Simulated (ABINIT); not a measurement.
# CoGe (P2_13) in ABINIT: reference runs

How does CoGe come out in PBEsol? The cell is run as given.

Everything below comes from runs of ABINIT 10.8.3 (patched build). Logs are shortened: lines on timing, memory, paths and dates and some standing lists are left out, and cuts for length are marked. The log counts tension as positive stress, the text compression.

**1. The structure**

The structure is cubic, space group P2_13 (No. 198). Conventional cell: a = 4.579 Å, b = 4.579 Å, c = 4.579 Å, α = 90.00°, β = 90.00°, γ = 90.00°. Ge (site symmetry 3) has 7 Co at 2.36 to 2.57 Å as nearest neighbours. Co (site symmetry 3) is surrounded by 7 Ge at 2.36 to 2.57 Å.

The cell is a database's computed one.

**2. Single point, PBEsol, collinear spin, ferromagnetic start**

run.abi

```
# Pseudopotentials
pp_dirpath "./"
pseudos "Ge.GGA_PBE-JTH.xml, Co.GGA_PBE-JTH.xml"

# Structure
acell 3*1.0 Angstrom
rprim
     4.5794746600     0.0000000000     0.0000000000
     0.0000000000     4.5794746600     0.0000000000
     0.0000000000     0.0000000000     4.5794746600
ntypat 2
znucl 32 27
natom 8
typat 1 1 1 1 2 2 2 2
xred
     0.1601917900     0.3398082100     0.6601917900
     0.3398082100     0.6601917900     0.1601917900
     0.6601917900     0.1601917900     0.3398082100
     0.8398082100     0.8398082100     0.8398082100
     0.8631693800     0.6368306200     0.3631693800
     0.6368306200     0.3631693800     0.8631693800
     0.3631693800     0.8631693800     0.6368306200
     0.1368306200     0.1368306200     0.1368306200

# Plane-wave basis
ecut 26.0
pawecutdg 48.0
pawxcdev 0

# k points
kptopt 1
ngkpt 6 6 6
nshiftk 1
shiftk 0.0 0.0 0.0

# Exchange and correlation
ixc -116133

# Bands and occupations
nband 77
occopt 3
tsmear 0.05 eV

# Spin
nsppol 2
spinat
     0.0000000000     0.0000000000     0.0000000000
     0.0000000000     0.0000000000     0.0000000000
     0.0000000000     0.0000000000     0.0000000000
     0.0000000000     0.0000000000     0.0000000000
     0.0000000000     0.0000000000     2.0000000000
     0.0000000000     0.0000000000     2.0000000000
     0.0000000000     0.0000000000     2.0000000000
     0.0000000000     0.0000000000     2.0000000000

# SCF cycle
nstep 100
tolvrs 1.0e-9

# Output
iomode 3
prtwf 0
prtden 0
prteig 0
prtebands 0
```

Potentials or basis: JTH PAW PBE v2.0.

Run with:

```sh
mpirun --bind-to none -np 4 abinit run.abi > log 2>&1
```

run.abo:

```text
.Version 10.8.3 of ABINIT
 Symmetries : space group P2_1 3 (#198); Bravais cP (primitive cubic)
================================================================================
 Values of the parameters that define the memory need of the present run
     intxc =       0    ionmov =       0      iscf =      17    lmnmax =      18
     lnmax =       6     mgfft =      40  mpssoang =       3    mqgrid =    3001
     natom =       8  nloc_mem =       2    nspden =       2   nspinor =       1
    nsppol =       2      nsym =      12    n1xccc =       1    ntypat =       2
    occopt =       3   xclevel =       2
       mpw =        4120          nfft =       64000          nkpt =          24
Pmy_natom=         2
 PAW method is used; the additional fine FFT grid is defined by:
   mgfftf=        54    nfftf =    157464
================================================================================
================================================================================

--------------------------------------------------------------------------------
------------- Echo of variables that govern the present computation ------------
--------------------------------------------------------------------------------
 -outvars: echo values of preprocessed input variables --------
            acell      1.8897261259E+00  1.8897261259E+00  1.8897261259E+00 Bohr
              amu      7.26100000E+01  5.89332000E+01
             ecut      2.60000000E+01 Hartree
              ixc     -116133
         kptrlatt        6    0    0      0    6    0      0    0    6
          kptrlen      5.19237174E+01
            natom           8
            nband          77
            ngfft          40      40      40
          ngfftdg          54      54      54
             nkpt          24
           nspden           2
           nsppol           2
            nstep         100
             nsym          12
           ntypat           2
           occopt           3
        pawecutdg      4.80000000E+01 Hartree
         pawxcdev           0
           prtden           0
        prtebands           0
           prteig           0
            prtwf           0
            rprim      4.5794746600E+00  0.0000000000E+00  0.0000000000E+00
                       0.0000000000E+00  4.5794746600E+00  0.0000000000E+00
                       0.0000000000E+00  0.0000000000E+00  4.5794746600E+00
          spgroup         198
           spinat      0.0000000000E+00  0.0000000000E+00  0.0000000000E+00
                       0.0000000000E+00  0.0000000000E+00  0.0000000000E+00
                       0.0000000000E+00  0.0000000000E+00  0.0000000000E+00
                       0.0000000000E+00  0.0000000000E+00  0.0000000000E+00
                       0.0000000000E+00  0.0000000000E+00  2.0000000000E+00
                       0.0000000000E+00  0.0000000000E+00  2.0000000000E+00
                       0.0000000000E+00  0.0000000000E+00  2.0000000000E+00
                       0.0000000000E+00  0.0000000000E+00  2.0000000000E+00
           tolvrs      1.00000000E-09
           tsmear      1.83746611E-03 Hartree
            typat      1  1  1  1  2  2  2  2
           useylm           1
           xangst      7.3359424305E-01  1.5561430870E+00  3.0233315730E+00
                       1.5561430870E+00  3.0233315730E+00  7.3359424305E-01
                       3.0233315730E+00  7.3359424305E-01  1.5561430870E+00
                       3.8458804170E+00  3.8458804170E+00  3.8458804170E+00
                       3.9528623030E+00  2.9163496870E+00  1.6631249730E+00
                       2.9163496870E+00  1.6631249730E+00  3.9528623030E+00
                       1.6631249730E+00  3.9528623030E+00  2.9163496870E+00
                       6.2661235700E-01  6.2661235700E-01  6.2661235700E-01
            xcart      1.3862922069E+00  2.9406842471E+00  5.7132686609E+00
                       2.9406842471E+00  5.7132686609E+00  1.3862922069E+00
                       5.7132686609E+00  1.3862922069E+00  2.9406842471E+00
                       7.2676607010E+00  7.2676607010E+00  7.2676607010E+00
                       7.4698271661E+00  5.5111021958E+00  3.1428507121E+00
                       5.5111021958E+00  3.1428507121E+00  7.4698271661E+00
                       3.1428507121E+00  7.4698271661E+00  5.5111021958E+00
                       1.1841257418E+00  1.1841257418E+00  1.1841257418E+00
             xred      1.6019179000E-01  3.3980821000E-01  6.6019179000E-01
[... 219 lines left out ...]
  -0.38580   -0.38517   -0.38517   -0.38517    0.00601    0.19872    0.19872    0.19872
   0.32488    0.32488    0.32488    0.39150    0.39150    0.39150    0.40723    0.41630
   0.41630    0.42665    0.42665    0.42665    0.44577    0.44577    0.44577    0.49130
   0.49130    0.49130    0.49395    0.49395    0.51681    0.51681    0.51681    0.58800
   0.58800    0.58800    0.62348    0.62348    0.64826    0.64826    0.64826    0.69594
   0.75064    0.75064    0.75064    0.85066    0.85106
      occupation numbers for kpt#   1
   1.00000    1.00000    1.00000    1.00000    1.00000    1.00000    1.00000    1.00000
   1.00000    1.00000    1.00000    1.00000    1.00000    1.00000    1.00000    1.00000
   1.00000    1.00000    1.00000    1.00000    1.00000    1.00000    1.00000    1.00000
   1.00000    1.00000    1.00000    1.00000    1.00000    1.00000    1.00000    1.00000
   1.00000    1.00000    1.00000    1.00000    1.00000    1.00000    1.00000    1.00000
   1.00000    1.00000    1.00000    1.00000    1.00000    1.00000    1.00000    1.00000
   1.00000    1.00000    1.00000    1.00000    1.00000    1.00000    1.00000    1.00000
   1.00000    1.00000    1.00000    1.00000    0.84018    0.84018    0.84018    0.00000
   0.00000    0.00000    0.00000    0.00000    0.00000    0.00000    0.00000    0.00000
   0.00000    0.00000    0.00000    0.00000    0.00000
 prteigrs : prtvol=0 or 1, do not print more k-points.

 Eigenvalues (hartree) for nkpt=  24  k points, SPIN DOWN:
 kpt#   1, nband= 77, wtk=  0.00463, kpt=  0.0000  0.0000  0.0000 (reduced coord)
  -2.94968   -2.94940   -2.94940   -2.94940   -1.60878   -1.60878   -1.60878   -1.60770
  -1.60662   -1.60662   -1.60662   -1.60564   -1.60564   -1.60524   -1.60524   -1.60524
  -0.39097   -0.39097   -0.39097   -0.38936   -0.38936   -0.38936   -0.38848   -0.38848
  -0.38848   -0.38741   -0.38741   -0.38740   -0.38634   -0.38634   -0.38634   -0.38580
  -0.38580   -0.38517   -0.38517   -0.38517    0.00601    0.19872    0.19872    0.19872
   0.32488    0.32488    0.32488    0.39150    0.39150    0.39150    0.40723    0.41630
   0.41630    0.42665    0.42665    0.42665    0.44577    0.44577    0.44577    0.49130
   0.49130    0.49130    0.49395    0.49395    0.51681    0.51681    0.51681    0.58800
   0.58800    0.58800    0.62348    0.62348    0.64826    0.64826    0.64826    0.69594
   0.75064    0.75064    0.75064    0.84676    0.85106
      occupation numbers for kpt#   1
   1.00000    1.00000    1.00000    1.00000    1.00000    1.00000    1.00000    1.00000
   1.00000    1.00000    1.00000    1.00000    1.00000    1.00000    1.00000    1.00000
   1.00000    1.00000    1.00000    1.00000    1.00000    1.00000    1.00000    1.00000
   1.00000    1.00000    1.00000    1.00000    1.00000    1.00000    1.00000    1.00000
   1.00000    1.00000    1.00000    1.00000    1.00000    1.00000    1.00000    1.00000
   1.00000    1.00000    1.00000    1.00000    1.00000    1.00000    1.00000    1.00000
   1.00000    1.00000    1.00000    1.00000    1.00000    1.00000    1.00000    1.00000
   1.00000    1.00000    1.00000    1.00000    0.84017    0.84017    0.84017    0.00000
   0.00000    0.00000    0.00000    0.00000    0.00000    0.00000    0.00000    0.00000
   0.00000    0.00000    0.00000    0.00000    0.00000
 prteigrs : prtvol=0 or 1, do not print more k-points.

--- !EnergyTerms
iteration_state     : {dtset: 1, }
comment             : Components of total free energy in Hartree
kinetic             :  7.46628831093895E+01
hartree             :  2.03355948022927E+02
xc                  : -2.20875600780054E+01
Ewald energy        : -6.40710666031154E+02
psp_core            :  2.70795014074251E+01
local_psp           : -7.02832369847493E+02
PAW spherical_terms :  9.29452580878414E+01
internal            : -9.67587005329069E+02
'-kT*entropy'       : -7.19240934676827E-04
total_energy        : -9.67587724570004E+02
total_energy_eV     : -2.63294033001442E+04
...

--- !EnergyTermsDC
iteration_state     : {dtset: 1, }
comment             : '"Double-counting" decomposition of free energy'
band_energy         : -5.76006803678075E+01
Ewald energy        : -6.40710666031154E+02
psp_core            :  2.70795014074251E+01
xc_dc               : -1.96944043077671E+02
PAW spherical_terms : -9.94111450563591E+01
internal            : -9.67587033125566E+02
'-kT*entropy'       : -7.19240934676827E-04
total_energy_dc     : -9.67587752366501E+02
total_energy_dc_eV  : -2.63294040565255E+04
...

--- !EnergyTermsWithPAWCore
iteration_state     : {dtset: 1, }
comment             : 'Components of total free energy, including PAW core contributions'
Total energy        : -1.39589138191526E+04
Total energy DC     : -1.39589138469490E+04
Total energy (eV)   : -3.79841395507322E+05
Total energy DC (eV): -3.79841396263703E+05
...

 Cartesian components of stress tensor (hartree/bohr^3)
  sigma(1 1)=  7.27154403E-06  sigma(3 2)=  0.00000000E+00
  sigma(2 2)=  7.27154403E-06  sigma(3 1)=  0.00000000E+00
  sigma(3 3)=  7.27154403E-06  sigma(2 1)=  0.00000000E+00

-Cartesian components of stress tensor (GPa)         [Pressure= -2.1394E-01 GPa]
- sigma(1 1)=  2.13936212E-01  sigma(3 2)=  0.00000000E+00
- sigma(2 2)=  2.13936212E-01  sigma(3 1)=  0.00000000E+00
- sigma(3 3)=  2.13936212E-01  sigma(2 1)=  0.00000000E+00

== END DATASET(S) ==============================================================
================================================================================

 -outvars: echo values of variables after computation  --------
            acell      1.8897261259E+00  1.8897261259E+00  1.8897261259E+00 Bohr
           etotal     -9.6758775237E+02
            fcart      6.9734402265E-05 -6.9734402265E-05  6.9734402265E-05
                      -6.9734402265E-05  6.9734402265E-05  6.9734402265E-05
                       6.9734402265E-05  6.9734402265E-05 -6.9734402265E-05
                      -6.9734402265E-05 -6.9734402265E-05 -6.9734402265E-05
                      -6.6863891366E-04  6.6863891366E-04 -6.6863891366E-04
                       6.6863891366E-04 -6.6863891366E-04 -6.6863891366E-04
                      -6.6863891366E-04 -6.6863891366E-04  6.6863891366E-04
                       6.6863891366E-04  6.6863891366E-04  6.6863891366E-04
            rprim      4.5794746600E+00  0.0000000000E+00  0.0000000000E+00
                       0.0000000000E+00  4.5794746600E+00  0.0000000000E+00
                       0.0000000000E+00  0.0000000000E+00  4.5794746600E+00
           strten      7.2715440315E-06  7.2715440315E-06  7.2715440315E-06
                       0.0000000000E+00  0.0000000000E+00  0.0000000000E+00
           xangst      7.3359424305E-01  1.5561430870E+00  3.0233315730E+00
                       1.5561430870E+00  3.0233315730E+00  7.3359424305E-01
                       3.0233315730E+00  7.3359424305E-01  1.5561430870E+00
                       3.8458804170E+00  3.8458804170E+00  3.8458804170E+00
                       3.9528623030E+00  2.9163496870E+00  1.6631249730E+00
                       2.9163496870E+00  1.6631249730E+00  3.9528623030E+00
                       1.6631249730E+00  3.9528623030E+00  2.9163496870E+00
                       6.2661235700E-01  6.2661235700E-01  6.2661235700E-01
             xred      1.6019179000E-01  3.3980821000E-01  6.6019179000E-01
                       3.3980821000E-01  6.6019179000E-01  1.6019179000E-01
                       6.6019179000E-01  1.6019179000E-01  3.3980821000E-01
                       8.3980821000E-01  8.3980821000E-01  8.3980821000E-01
                       8.6316938000E-01  6.3683062000E-01  3.6316938000E-01
                       6.3683062000E-01  3.6316938000E-01  8.6316938000E-01
                       3.6316938000E-01  8.6316938000E-01  6.3683062000E-01
                       1.3683062000E-01  1.3683062000E-01  1.3683062000E-01
 Calculation completed.
```

Run time: 3.9 min. Hardware: 4 MPI ranks of Intel Xeon 6975P-C (Granite Rapids), shared host; peak memory 0.92 GiB.

What came out:

```
Free energy                                           : -26329.4041 eV
Pressure                                              : -0.2 GPa
Largest force                                         : 0.060 eV/Å
Band gap on the k mesh                                : none (metal or under the smearing width)
Net moment                                            : 0.00 μB per cell
Valence electrons inside the program's atomic spheres : Ge 12.50; Co 15.69
```

Forces in eV/Å, atoms in the order of the input:
```
Ge   0.004 -0.004  0.004
Ge  -0.004  0.004  0.004
Ge   0.004  0.004 -0.004
Ge  -0.004 -0.004 -0.004
Co  -0.034  0.034 -0.034
Co   0.034 -0.034 -0.034
Co  -0.034 -0.034  0.034
Co   0.034  0.034  0.034
```

Levels at points of the mesh, in eV from the Fermi level:
Spin up:
| k point | band 60 | band 61 | band 62 | band 63 | band 64 | band 65 |
| --- | --- | --- | --- | --- | --- | --- |
| (0.00, 0.00, 0.00) | -0.71 | -0.08 | -0.08 | -0.08 | 1.85 | 1.85 |
| (0.50, 0.00, 0.00) | -0.60 | -0.43 | -0.43 | 0.94 | 0.94 | 1.00 |
| (0.50, 0.50, 0.00) | -0.89 | -0.03 | -0.03 | 0.35 | 0.35 | 1.49 |
| (0.50, 0.50, 0.50) | -1.03 | -0.25 | -0.25 | -0.25 | -0.25 | 4.57 |
Spin down:
```tsv
k point	band 60	band 61	band 62	band 63	band 64	band 65
(0.00, 0.00, 0.00)	-0.71	-0.08	-0.08	-0.08	1.85	1.85
(0.50, 0.00, 0.00)	-0.60	-0.43	-0.43	0.94	0.94	1.00
(0.50, 0.50, 0.00)	-0.89	-0.03	-0.03	0.35	0.35	1.49
(0.50, 0.50, 0.50)	-1.03	-0.25	-0.25	-0.25	-0.25	4.57
```

Caveat: the starting moments collapsed, and a magnetic state may lie lower; the PAW data sets were made with another functional, which shifts forces and pressure a little.
